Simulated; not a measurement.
## Ba2SrV2O8 — O-17 NMR of the central transition

Cell: a Materials Project structure (computed, not necessarily an observed phase).

```
CELL_PARAMETERS angstrom
2.92399 1.68817 7.05306
-2.92399 1.68817 7.05306
0.00000 -3.37633 7.05306
ATOMIC_POSITIONS crystal
Ba 0.79608 0.79608 0.79608
Ba 0.99977 0.99977 0.99977
Sr 0.20498 0.20498 0.20498
V 0.40725 0.40725 0.40725
V 0.59193 0.59193 0.59193
O 0.32469 0.32469 0.32469
O 0.67338 0.67338 0.67338
O 0.76024 0.27379 0.27379
O 0.27379 0.76024 0.27379
O 0.27379 0.27379 0.76024
O 0.23886 0.72762 0.72762
O 0.72762 0.23886 0.72762
O 0.72762 0.72762 0.23886
```

Sites (sets of like atoms) are named by element and the number of their first atom in this list.

Computed with an electronic-structure code: DFT, PBE, plane waves and PAW, with spin–orbit coupling, 420 eV cutoff, Γ-centred 5×5×5 k-points, Fermi–Dirac smearing 0.02 eV.

O-17 has I = 5/2 and Q = -25.58 mb (Pyykkö 2018); at 23.5 T its Larmor frequency is ν₀ = 135.7 MHz. Only the quadrupole interaction is simulated: positions count from each site's isotropic chemical shift, and J coupling is left out, as are shift anisotropy and dipolar coupling, which fast spinning averages.

**Question.** Give C_Q, η, the quadrupolar product P_Q = |C_Q|(1 + η²/3)^½, the second-order isotropic shift and the breadth of the pattern (fast magic-angle spinning) for each O site.

**Answer.** 

```
site                                              first shell  C_Q (MHz)     η  P_Q (MHz)  δ_QIS (ppm)  breadth (kHz)
  O6                       1 V at 1.75 Å; also 1 Sr at 2.53 Å     -0.853  0.00      0.853       -0.237         0.0690
  O7                       1 V at 1.72 Å; also 1 Ba at 2.60 Å     -0.505  0.00      0.505      -0.0831         0.0242
  O8  1 V at 1.75 Å; also 1 Sr at 2.77 Å, 3 Ba at 2.78–2.98 Å       1.24  0.65       1.32       -0.570          0.178
 O11       1 V at 1.75 Å; also 2 Ba at 2.76 Å, 2 Sr at 2.98 Å       1.36  0.05       1.36       -0.602          0.178
```

δ_QIS = −(ν_Q²/30ν₀²)[I(I+1) − 3/4](1 + η²/3) × 10⁶ ppm with ν_Q = 3|C_Q|/[2I(2I−1)]; it falls as 1/B₀² in ppm, and the breadth as 1/B₀ in kHz.

An axis of threefold or higher order runs through O6 and O7, so V_zz lies along it and η is zero.

The largest force is 0.8 eV/Å, so the atoms aren't at the calculated equilibrium and relaxing them would move these values.

Hardware: 1 thread of Arm Neoverse V2 (aarch64; 8 cores open to the job, memory cap 2.5 GiB, no GPU), a shared host with a load of 0.4 a core. Wall time 5.3 min, CPU time 5.3 min, peak memory 1.6 GiB.
